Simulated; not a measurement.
CrN:

```
Cr N
1.0
     0.00000    2.19986    2.19986
     2.19986    0.00000    2.19986
     2.19986    2.19986    0.00000
Cr N
1 1
Direct
  0.75000 0.75000 0.75000
  0.00000 0.00000 0.00000
```

The cell comes from a database or a generator and needn't be the stable form of this composition.

```yaml
Program: an electronic-structure code
Task: relaxation of cell and atoms
Functional: BLYP
Potentials_or_basis: built-in PAW
Cutoff: "420 eV (not typed: the program's choice for these potentials)"
k_mesh: 10 × 10 × 10
Occupations: fermi-dirac, width 0.05 eV
Spin: collinear spin, ferromagnetic start
Starting_moments: "[3.0, 0.0] μB"
```

At the start: volume 10.65 Å³/atom.

How do energy, volume and symmetry change on relaxing?

It ends after 7 steps and the volume is 10.96 Å³/atom (+3.0 %); space group F-43m (No. 216, to 0.05 Å); moment 1.91 μB per cell.

The path:
```tsv
step	energy change (eV)	largest force (eV/Å)	volume (Å³)
1	0.0000	0.0000	21.29
2	-0.0079	0.0000	21.63
3	-0.0092	0.0000	21.89
4	-0.0092	0.0000	21.90
5	-0.0118	0.0000	21.90
6	-0.0118	0.0000	21.93
7	-0.0118	0.0000	21.93
```

Final structure:
```xyz
2
Lattice="0.0000 2.2215 2.2215 2.2215 0.0000 2.2215 2.2215 2.2215 0.0000" Properties=species:S:1:pos:R:3 pbc="T T T"
Cr    3.3322    3.3322    3.3322
N     0.0000    0.0000    0.0000
```

Caveat: the plane-wave basis is chosen anew once the cell has moved, so the energies of steps on either side of that aren't comparable; the pressure holds a Pulay correction of +0.6 GPa for the finite cutoff; a cell with one magnetic atom can't hold antiferromagnetic order, which such compounds often take; the PAW data sets come from PBE, with cores solved anew for the run's functional, which leaves a small shift of forces and pressure.

Time and hardware: the BLYP cell relaxation behind this (2 atoms in its input) took 40 s of wall time on 2 threads of Intel Xeon at 2.5 GHz (Skylake/Cascade Lake), with a peak memory of 0.37 GiB. Command: `dft run input.yaml --threads 2 --pin off --max-ram 5632MiB --backend cpu --events-out ev --progress --plain --runs-dir out`. The host was shared, and the program was a development build.
